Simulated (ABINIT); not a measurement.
A run of ABINIT 10.8.3 (patched build):

run.abi

```
# Pseudopotentials
pp_dirpath "./"
pseudos "Hg.GGA_PBE-JTH.xml, Te.GGA_PBE-JTH.xml"

# Structure
acell 8.6563390704 8.6563390704 8.6563390704
rprim
    -0.6648717787     0.6648717787     0.3404277249
     0.6648717787    -0.6648717787     0.3404277249
     0.6648717787     0.6648717787    -0.3404277249
ntypat 2
znucl 80 52
natom 2
typat 1 2
xred
     0.7586440000     0.2543250000     0.5043020000
    -0.0049470000    -0.0030370000    -0.0017520000
chkprim 0
chksymtnons 0
tolsym 1.0e-6

# Plane-wave basis
ecut 517.016339 eV
pawecutdg 38.0
pawxcdev 0

# k points
kptopt 1
ngkpt 10 10 10
nshiftk 1
shiftk 0.0 0.0 0.0

# Exchange and correlation
ixc 11

# Bands and occupations
nband 13
occopt 3
tsmear 0.00183747

# SCF cycle
nstep 100
tolvrs 1.0e-9

# Output
iomode 3
prtwf 0
prtden 0
prteig 0
prtebands 0
```

Potentials or basis: JTH PAW PBE v2.0.

Run with:

```console
$ abinit run.abi > log 2>&1
```

Hardware: 1 thread of Arm Neoverse V2, on a shared host.

Q: How long does it take, and how much memory?

A: It took 9.8 min on 1 thread of Arm Neoverse V2 (shared host), peak memory 0.48 GiB. Counts: scf iterations 23, mpi ranks 1, k points 504, bands 13, plane waves 1562.
